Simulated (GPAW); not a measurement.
Runs of GPAW 26.7.0 on Te2Pd (Merenskyite). The structure is trigonal, space group P-3m1 (No. 164). Conventional cell: a = 4.037 Å, b = 4.037 Å, c = 5.126 Å, α = 90.00°, β = 90.00°, γ = 120.00°. Te (site symmetry 3m) has 3 Pd at 2.66 Å as nearest neighbours. Pd (site symmetry -3m) has 6 Te at 2.66 Å as nearest neighbours. 

| level | potentials or basis | spin | k mesh | older calculator (legacy_gpaw) | band points | spin axis theta (degrees) | spin axis phi (degrees) | soc after scf | mesh quality | pressure (GPa) | largest force (eV/Å) |
| --- | --- | --- | --- | --- | --- | --- | --- | --- | --- | --- | --- |
| optB88-vdW | GPAW PAW data sets (gpaw-data 1.2.1), pw | SOC, no magnetisation | 6 × 6 × 4 | yes | 100 | 90 | 45 | second variation | not flagged | - | (a) |
| PBE | GPAW PAW data sets (gpaw-data 1.2.1), pw | SOC, no magnetisation | 6 × 6 × 4 | - | 80 | 90 | 45 | second variation | not flagged | 6.2 | 0.91 |
| BP86 | PAW data sets generated in the run's folder for this functional, pw | SOC, no magnetisation | 6 × 6 × 4 | - | 100 | 54.7 | 45 | second variation | not flagged | 7.0 | (b) |
| LDA | the program's PAW data sets (release 1.2.1) made for this functional, pw | non-collinear, zero start, SOC | 3 × 3 × 2 | - | 80 | - | - | - | coarse | - | 0.44 |
| RPBE | the program's PAW data sets (release 1.2.1) made for this functional, pw | SOC, no magnetisation | 6 × 6 × 4 | - | 60 | 54.7 | 45 | second variation | not flagged | 8.4 | (c) |

Alike in all rows: task band structure; cell as given; cutoff (eV) 600; smearing fermi-dirac 0.05 eV.

Estimate the missing entries.

(a) 1.23; (b) 0.94; (c) 1.01.

Caveats: some runs use coarse meshes; the cell's inner coordinates are idealised or old, which leaves forces on the atoms; spin-orbit coupling was added after a scalar SCF, so levels and gaps hold it while energy, forces, pressure and moments don't (some runs); the PAW data sets were made with another functional, which shifts forces and pressure a little (some runs).

Wall times with 3 atoms in the input: RPBE band structure, 1.9 min on one thread; PBE band structure, 2.3 min on one thread; BP86 band structure, 2.5 min on one thread; optB88-vdW band structure, 2.6 min on one thread; LDA band structure with spin-orbit coupling, 9.8 min on 4 MPI ranks. They ran on AMD EPYC 7R43 (Zen 3) or Arm Neoverse N1. Each time covers all that its run computed. The hosts were shared with other jobs.
